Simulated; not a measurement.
# Work and stress of cleavage in CaF$_{2}$

Computed with an electronic-structure code, DFT r2SCAN, scalar-relativistic, plane waves, PAW. The runs took a 500 eV cutoff, a Γ-centred 7×7×3 mesh and Gaussian smearing (0.05 eV). No spin polarisation. Energies are free energies at this smearing, counted from the undisturbed cell; pressure is positive in compression.

Zero of the scan (as given, not relaxed at this level; it stands at -1.1 GPa):

```xyz
9
Lattice="2.7313 -2.7313 0.0000 2.7313 0.0000 -2.7313 5.4625 5.4625 5.4625" Properties=species:S:1:pos:R:3 pbc="T T T"
Ca    4.5522   -0.9103   -0.9103
Ca    4.5522    4.5522    4.5522
Ca    4.5522    1.8209    1.8209
F     5.9178    0.4553    0.4553
F     0.4553    0.4553    0.4553
F     5.9178    3.1865    3.1865
F     8.6490    3.1865    3.1865
F     3.1865    3.1865    3.1865
F     3.1865    0.4553    0.4553
```

The cut lies on the cell's a–b face, a (1 1 1) plane (indices in the standard cell, whose axes needn't be the Cartesian ones shown) of area 12.92 Å², between layers 1.58 Å apart. Vector c is lengthened by d along the normal with the atoms' Cartesian places fixed: one unrelaxed cut a cell. The traction is positive where the two halves pull on each other.

| d (Å) | energy (J/m²) | traction (GPa) |
| --- | --- | --- |
| -0.30 | 0.47 | -42.77 |
| -0.15 | 0.08 | -13.08 |
| 0.00 | 0.00 | 1.12 |
| 0.25 | 0.15 | 8.70 |
| 0.50 | 0.37 | 8.67 |
| 0.75 | 0.57 | 6.81 |
| 1.00 | 0.71 | 4.88 |
| 1.50 | 0.89 | 2.23 |
| 2.00 | 0.96 | 0.95 |
| 3.00 | 1.01 | 0.15 |
| 4.50 | 1.01 | 0.01 |
| 6.00 | 1.01 | 0.00 |

Task: What are the work of separation and the cleavage stress, and do they fit the universal binding curve?

Result: The energy levels off near W ≈ 1.01 J/m² (the traction is down to 0.00 GPa), the energy of the two unrelaxed faces, 0.51 J/m² each on average. The largest sampled traction is 8.70 GPa at d = 0.25 Å, and a parabola through it and its two neighbours peaks at σ_max ≈ 9.64 GPa, d ≈ 0.37 Å. The curve E = W[1 − (1 + d/ℓ)exp(−d/ℓ)] peaks in traction at d = ℓ with σ_max = W/(eℓ); with 1 J/m² per Å = 10 GPa this W and σ_max give ℓ = 0.39 Å. A parabola through that curve at the same three d peaks at 0.39 Å, against 0.37 Å here, a fair fit. Real crystals break at far lower stress, because cracks concentrate it, and on the plane of lowest W, which needn't be this one.

The cut is rigid; relaxing the faces lowers these energies and usually the stresses. The start isn't at rest at this level: it stands under -1.1 GPa with forces up to 0.00 eV/Å, so these aren't the figures of the relaxed crystal.

Cost: 12 of the runs behind this (r2SCAN single point; inputs of 9 atoms) took 3 to 7.7 s of wall time each (median 3.5 s), on 2 threads of virtual AMD Turin (Zen 5). Launch command: `dft run input.yaml --threads 2 --pin off --max-ram 5120MiB --backend cpu --events-out ev --progress --plain --runs-dir out`. The hosts were shared, so the times are rough. The program was a development build.
